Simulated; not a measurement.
All numbers below come from DFT PBE, scalar-relativistic, plane waves, PAW. All cells share a 420 eV cutoff and Γ-centred k meshes spaced at most about 0.3 Å⁻¹ (about 0.25 or finer for metals, 2π included). No spin polarisation.

All energies are static (0 K, no zero-point motion).

Two relaxed structures of SnTe:

A.

```xyz
4
Lattice="4.2085 0.0000 0.0000 -2.1042 3.6446 0.0000 0.0000 0.0000 11.9941" Properties=species:S:1:pos:R:3 pbc="T T T"
Sn    0.0000    0.0000    9.7627
Sn    0.0000    0.0000    2.2314
Te    0.0000    2.4297    8.0893
Te    2.1042    1.2149    3.9049
```

B.

```xyz
4
Lattice="4.4440 0.0000 0.0000 -2.2220 3.8486 0.0000 0.0000 0.0000 7.8578" Properties=species:S:1:pos:R:3 pbc="T T T"
Sn    0.0000    0.0000    0.0000
Sn    0.0000    0.0000    3.9289
Te    0.0000    2.5658    1.9644
Te    2.2220    1.2829    5.8933
```

Question: Which is lower in energy, and by how much?

Answer: B is lower, by 67 meV/atom. A has space group P-3m1 (No. 164), 46.0 Å³/atom and a gap of 0.97 eV on its mesh; B has the nickel arsenide type, space group P6_3/mmc (No. 194), 33.6 Å³/atom and no gap. Counting Te atoms around Sn (those within 1.25 times the shortest such distance or 1.15 times the sum of covalent radii), A has Sn 3 and B has Sn 6. Both come from invented guesses. Shaken at random and relaxed again, B falls into a cell with space group P6_3mc (No. 186), 8 meV/atom lower, so it is a saddle point or a shallow minimum. The lowest form computed isn't among them: it has the rock salt type, space group Fm-3m (No. 225), 32.9 Å³/atom, is reached from a cell as deposited in COD and lies 52 meV/atom below the best shown.

No dispersion correction is applied, so the spacing and binding between layers, chains or molecules are poorly described (P-3m1), and this can change margins and order among such cells. Spin–orbit coupling, which can matter for Te, is left out. Kohn–Sham gaps at this level usually fall short of measured ones. The missing spin–orbit coupling can work the other way here. The zero gap of P6_3/mmc may come from the functional, which often closes small gaps. Cells without such a test can be saddle points. Some candidate types were left out of the draw beforehand, so a known form may be missing.
